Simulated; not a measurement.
**CaMoO4: La on a Ca site**

Level of theory: PBEsol, collinear spin where a state has unpaired electrons to hold, scalar-relativistic; plane waves to 420 eV (PAW set soft_2), k-mesh 2×2×2 shifted by half a step.

The relaxed host crystal (Kohn–Sham gap 3.38 eV over the whole zone):

```
Ca Mo O
1.0
    -2.60267    2.60267    5.65246
     2.60267   -2.60267    5.65246
     2.60267    2.60267   -5.65246
Ca Mo O
2 2 8
Direct
  0.50000 0.50000 0.00000
  0.25000 0.75000 0.50000
  0.00000 0.00000 0.00000
  0.75000 0.25000 0.50000
  0.15743 0.76257 0.09119
  0.81624 0.40743 0.89486
  0.51257 0.92138 0.10514
  0.67138 0.06624 0.90881
  0.07862 0.18376 0.59119
  0.23743 0.32862 0.39486
  0.59257 0.48743 0.40881
  0.93376 0.84257 0.60514
```

Supercell of 24 atoms, rows of the matrix [[0,0,-1],[-1,-1,-1],[-1,1,0]] times the cell vectors; La on a Ca site at (0.500, 0.500, 0.000) in fractions of the cell above. Atoms are relaxed at the host's cell; charged cells sit in a uniform background. The cell loses 1 of its 4 Ca, so this is a heavily doped crystal.

The defect was relaxed in the charges +1, 0. Distances from the La atom (Å), by shell of the perfect crystal:

| shell | perfect crystal | state A | state B |
| --- | --- | --- | --- |
| 8 O | 2.44 (2.42 to 2.45) | 2.46 (2.45 to 2.47) | 2.45 (2.44 to 2.47) |

| state | moment of the cell (μB) | moment on La (μB) | 4f electrons on La | gap of the cell on the mesh (eV) | carriers |
| --- | --- | --- | --- | --- | --- |
| A | 0.00 | 0.00 | – | 3.63 | none in the bands |
| B | 1.00 | 0.01 | 0.3 | 0.00 | in a band of the host or near its edge |

On this mesh the host's own supercell has a gap of 3.60 eV.

Question: Which state has which charge?

Answer: A has charge +1; B has charge 0.

At charge 0 a carrier lies in a band of the host or at its edge (levels aligned by the semicore states), so it isn't shown to be bound to the defect (semilocal functionals spread carriers too far and can miss a bound one), and no level is taken from that state.

No formation energy is given, since the neutral cell holds a carrier in a band.

Relaxed cell at charge +1:

```
CaMoO4 La_Ca charge 1
1.0
    -2.6027   -2.6027    5.6525
    -2.6027   -2.6027   -5.6525
     5.2053   -5.2053    0.0000
La Ca Mo O
1 3 4 16
Direct
  0.9999 0.0001 0.5000
  0.5001 0.4999 0.0000
  0.4993 0.9994 0.7549
  0.0006 0.5007 0.2451
  0.5007 0.4993 0.5000
  0.0000 0.0000 0.0000
  0.5005 0.0009 0.2471
  0.9991 0.4995 0.7529
  0.8673 0.0432 0.8033
  0.3684 0.5365 0.3038
  0.2149 0.8866 0.2890
  0.7177 0.3886 0.7967
  0.1134 0.7851 0.7110
  0.6114 0.2823 0.2033
  0.9568 0.1327 0.1967
  0.4635 0.6316 0.6962
  0.0431 0.3743 0.5520
  0.5415 0.8686 0.0527
  0.3908 0.2149 0.5467
  0.8873 0.7184 0.0454
  0.6257 0.9569 0.4480
  0.1314 0.4585 0.9473
  0.7851 0.6092 0.4533
  0.2816 0.1127 0.9546
```

Caveats: semilocal functionals make gaps too small, which shifts levels too; small supercell, so energies and levels can be off by tenths of an eV; the atoms kept the symmetry of the start, so a distorted state could lie lower.

Cost: 6 of the runs behind this needed 2.4 s to 4.1 min of wall time each (median 16 s), on 8 threads of Arm Neoverse V2. Of these: PBEsol single point (24 atoms), 2.4 s; PBEsol cell relaxation (12 atoms), 19 s; PBEsol relaxation (2 runs, 24 atoms), 14 to 47 s each; PBEsol phonon run, 4.1 min. Launch command: `dft run input.yaml --threads 8 --pin off --max-ram 14336MiB --backend cpu --events-out ev --progress --plain --runs-dir out`. This isn't a like-for-like benchmark. The machines were shared, so the times are rough. The program was a development build.
